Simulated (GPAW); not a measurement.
The system is CoO.

```
CELL_PARAMETERS angstrom
0.00000 2.13150 2.13150
2.13150 0.00000 2.13150
2.13150 2.13150 0.00000
ATOMIC_POSITIONS crystal
Co 0.00000 0.00000 0.00000
O 0.50000 0.50000 0.50000
```

```yaml
Program: GPAW 26.7.0
Task: relaxation of cell and atoms
Functional: RPBE
Potentials_or_basis: the program's PAW data sets (release 1.2.1) made for this functional
Cutoff: 800 eV
Basis: pw
k_mesh: 11 × 11 × 11
Occupations: fermi-dirac, width 0.05 eV
Spin: collinear spin, ferromagnetic start
Starting_moments: "[2.0, 0.0] μB"
```

At the start: pressure 4.7 GPa; volume 9.68 Å³/atom.

Problem. How do energy, volume and symmetry change on relaxing?

Solution. Over 3 steps the energy falls by 4.4 meV/atom and the volume is 9.95 Å³/atom (+2.7 %); space group Fm-3m (No. 225, to 0.05 Å); moment 2.98 μB per cell.

The path:
| step | energy change (eV) | largest force (eV/Å) | pressure (GPa) | volume (Å³) |
| --- | --- | --- | --- | --- |
| 1 | 0.0000 | 0.0000 | 4.73 | 19.37 |
| 2 | -0.0034 | 0.0000 | 3.62 | 19.49 |
| 3 | -0.0088 | 0.0000 | 0.03 | 19.89 |

Final structure:
```
Co O
1.0
     0.00000    2.15057    2.15057
     2.15057    0.00000    2.15057
     2.15057    2.15057    0.00000
Co O
1 1
Direct
  0.00000 0.00000 0.00000
  0.50000 0.50000 0.50000
```

Caveat: each step starts from the last one's moments, so a moment once lost doesn't come back; the real-space grid changes only in steps as the cell moves; a cell with one magnetic atom can't hold antiferromagnetic order, which such compounds often take.

Run time: the RPBE cell relaxation behind this (2 atoms in its input) took 1.8 min on one thread of Arm Neoverse V1. The host was shared with other jobs.
